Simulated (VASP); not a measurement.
A calculation with VASP 6.6.1 of BiSe (ASE script, structure typed inline):

File run.py:

```python
from ase import Atoms
from ase.calculators.vasp import Vasp
from ase.dft.bandgap import bandgap

atoms = Atoms(
    ['Bi', 'Se'],
    cell=[[0.0, 2.995, 2.995], [2.995, 0.0, 2.995], [2.995, 2.995, 0.0]],
    scaled_positions=[[0.0, 0.0, 0.0], [0.5, 0.5, 0.5]],
    pbc=True,
)
calc = Vasp(
    directory='calc',
    xc='pbe',
    pp='PBE',
    setups='minimal',
    prec='Accurate',
    encut=500,
    ediff=1e-07,
    ismear=0,
    sigma=0.02,
    lreal=False,
    lasph=True,
    nelm=60,
    algo='Normal',
    isif=2,
    lwave=False,
    lcharg=False,
    kpts=[8, 8, 8],
    gamma=True,
)
atoms.calc = calc

print('energy (eV):', atoms.get_potential_energy())
print('free energy (eV):', atoms.get_potential_energy(force_consistent=True))
print('forces (eV/A):')
print(atoms.get_forces())
print('stress (eV/A^3, Voigt):', atoms.get_stress())
print('Fermi level (eV):', calc.get_fermi_level())
gap, top, bottom = bandgap(calc)
print('band gap (eV):', gap, 'from (spin, k, band)', top, 'to', bottom)
```

Potentials or basis: VASP PAW PBE potentials, release 64 (Bi, Se).

Launch:

```sh
$ python run.py
```

Measurements of this composition are mostly on another form, of space group No. 164.

Question: Write the same calculation in another form: native input, structure from a POSCAR.

Answer: As run:

The input INCAR:

```
ALGO = Normal
EDIFF = 1E-6
ENCUT = 500
GGA = PE
ISIF = 2
ISMEAR = 0
LASPH = T
LCHARG = F
LREAL = F
LWAVE = F
NBANDS = 12
NELM = 60
PREC = Accurate
SIGMA = 0.02
```

KPOINTS

```
k-points
0
Gamma
  8 8 8
```

Contents of POSCAR:

```
BiSe
4.2356
    0.000000000000      0.707101709321      0.707101709321
    0.707101709321      0.000000000000      0.707101709321
    0.707101709321      0.707101709321      0.000000000000
Bi Se
1 1
Direct
    0.0000000000      0.0000000000      0.0000000000
    0.5000000000      0.5000000000      0.5000000000
```

Potentials or basis: VASP PAW PBE potentials, release 64 (Bi, Se).

Command:

```bash
$ cat potpaw_PBE.64/Bi/POTCAR potpaw_PBE.64/Se/POTCAR > POTCAR
$ mpirun -np 1 vasp_std > vasp.out
```

Both were run:

|  | ASE script, structure typed inline | native input, structure from a POSCAR |
| --- | --- | --- |
| Pressure | 5.9 GPa | 5.9 GPa |
| Band gap on the k mesh | none (metal or under the smearing width) | none (metal or under the smearing width) |

Keys that steer only the numerical path or the files written may differ.

Caveat: spin-orbit coupling is left out, which moves the levels of the heavy elements.

Timing: of two timed runs behind this (PBE single point; inputs of 2 atoms), the shorter took 14 s of wall time and the longer 18 s, on one MPI rank of Intel Xeon Platinum 8559C (Emerald Rapids). The hosts were shared, so the times are rough.
